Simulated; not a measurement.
**YSb: properties at the relaxed cell**

One table from this session's results is given with a row withheld; the runs are named, their logs left out.

The COD entry's cell or inner coordinates are ideal or old and differ from later refinements, so a difference from it is no clean test against experiment.

Computed with an electronic-structure code (DFT PBEsol, scalar-relativistic, plane waves, PAW, unless a step's input says otherwise).

1 further run of the same task is left out (set aside as unsound or not needed).

## Starting point

Symmetry: Fm-3m, No. 225, cubic system. The conventional cell has a = 6.117 Å, b = 6.117 Å, c = 6.117 Å, α = 90.00°, β = 90.00°, γ = 90.00°. Around Y (site symmetry m-3m) lie 6 Sb at 3.06 Å. Around Sb (site symmetry m-3m) lie 6 Y at 3.06 Å.

As a file:

```
CELL_PARAMETERS angstrom
0.00000 3.05851 3.05851
3.05851 0.00000 3.05851
3.05851 3.05851 0.00000
ATOMIC_POSITIONS crystal
Y 0.50000 0.50000 0.50000
Sb 0.00000 0.00000 0.00000
```

This cell was relaxed beforehand with the same method: volume 28.61 Å³/atom, gap on the mesh none (metal).

The first run:

Input file input.yaml:

```yaml
crystal:
  lattice:
    - [0.0, 3.0585134326, 3.0585134326]
    - [3.0585134326, 0.0, 3.0585134326]
    - [3.0585134326, 3.0585134326, 0.0]
  atoms:
    - { symbol: "Y", position: [0.5, 0.5, 0.5] }
    - { symbol: Sb, position: [0.0, 0.0, 0.0] }
basis:
  ecutwfc: 420
kpoints:
  mp_grid: { grid: [12, 12, 12] }
  band_path:
    path:
      - [[0.0, 0.0, 0.0], [0.5, 0.0, 0.5], [0.625, 0.25, 0.625]]
      - [[0.375, 0.375, 0.75], [0.0, 0.0, 0.0], [0.5, 0.5, 0.5], [0.5, 0.25, 0.75], [0.5, 0.0, 0.5]]
    npoints: 14
hamiltonian:
  xc: pbesol
scf:
  occupations: { method: gaussian, width: 0.1 }
  n_extra_bands: 6
output:
  forces: true
  stress: true
  eigenvalues: true
  populations: true
  dos: { projected: true, de: 0.02, nscf_kmesh: { grid: [18, 18, 18] } }
  bader: true
  write_density: true
  write_potential: true
  elf: true
  volumetric_format: npy
```

Run with:

```sh
> dft run input.yaml --threads 1 --pin off --max-ram 2560MiB --backend cpu --events-out ev --progress --plain --runs-dir out
```

Among the steps run: Static run: bands, density of states and charges; The cell as listed, for comparison; The cell scaled to 0.97 of its volume; Volume × 1.03; Volume × 0.94; The cell scaled to 1.06 of its volume; Volume × 0.91; The cell scaled to 1.10 of its volume; Point at V/V0 = 0.88.

One of the session's tables, all rows but one given; the rest of the session is left out.

It belongs to the step «Energy against volume». 

| volume (Å³/atom) | energy above the lowest point (meV/atom) | pressure (GPa) |
| --- | --- | --- |
| 25.178 | 104.2 | 10.80 |
| 26.036 | 55.5 | 7.45 |
| 26.894 | 23.4 | 4.59 |
| 27.753 | 5.6 | 2.12 |
| 28.611 | 0.0 | 0.00 |
| 29.469 | 5.0 | -1.83 |
| 30.328 | ? | ? |
| 31.472 | 49.9 | -5.16 |

Estimate the missing values for volume (Å³/atom) = 30.328.

Worked estimate for «energy above the lowest point (meV/atom)». A straight line through the neighbours (29.469, 5.0) and (31.472, 49.9) gives 5.0 + (49.9 − 5.0) × (30.328 − 29.469) / (31.472 − 29.469) = 24.3; a parabola fitted to 3 rows on both sides gives 18.6.

**Answer.** energy above the lowest point (meV/atom): 19.1; pressure (GPa): -3.40. In «energy above the lowest point (meV/atom)» the line misses by +5.2 and the parabola by -0.5.

Wall-clock times with 2 atoms in the input, where recorded: PBEsol single point (9 runs), 2.9 to 17 s each; PBEsol cell relaxation, 16 s. They ran on one thread of Arm Neoverse V2. The times give a sense of scale, and aren't a controlled comparison. The hosts were shared, so the times are rough. The program was a development build.
